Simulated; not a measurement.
# CaPd2 under changes of volume

One of the cells (22.544 Å³/atom); the others are scaled copies at fixed shape and fractional positions:

```
Pd Ca
1.0
    -1.92836    1.92836    4.54691
     1.92836   -1.92836    4.54691
     1.92836    1.92836   -4.54691
Pd Ca
2 1
Direct
  0.25000 0.75000 0.50000
  0.75000 0.25000 0.50000
  0.00000 0.00000 0.00000
```

The cell comes from a database or a generator and needn't be the stable form of this composition.

| Property | Result |
| --- | --- |
| Program | unnamed code |
| Functional | PBE |
| Potentials or basis | built-in PAW |
| Cutoff | 420 eV (not typed: the program's choice for these potentials) |
| k mesh | 10 × 10 × 10 |
| Occupations | fermi-dirac, width 0.05 eV |
| Spin | no spin polarisation |

| volume (Å³/atom) | energy over the lowest point (meV/atom) | pressure (GPa) |
| --- | --- | --- |
| 21.191 | 12.84 | 4.0 |
| 21.642 | 4.09 | 2.2 |
| 22.093 | 0.00 | 0.7 |
| 22.544 | 0.06 | -0.7 |
| 22.995 | ? | ? |
| 23.446 | 10.87 | -3.1 |
| 23.897 | 20.87 | -4.0 |

**Question.** What does the run at 22.995 Å³/atom give?

**Answer.** Energy over the lowest point 3.82 meV/atom; pressure -2.0 GPa.

Worked out: A Birch-Murnaghan fit of order 3 (a polynomial in V^(-2/3)) to the other rows has its minimum at 22.31 Å³/atom with B0 = V·E''(V) = 69 GPa and B' = 4.7 at fixed shape and positions, which overstates the stiffness. It gives 3.82 meV/atom at 22.995 Å³/atom, against the run's 3.82, and -dE/dV = -1.9 GPa, against -2.0.

Energies are extrapolated to zero smearing.

Run times: 7 timed runs behind this (PBE single point; inputs of 3 atoms) needed 8.1 to 9.7 s of wall time each (median 9.1 s), on 2 threads of Intel Xeon at 2.5 GHz (Skylake/Cascade Lake). Launch command: `dft run input.yaml --threads 2 --pin off --max-ram 5120MiB --backend cpu --events-out ev --progress --plain --runs-dir out`. The hosts were shared, and the program was a development build.
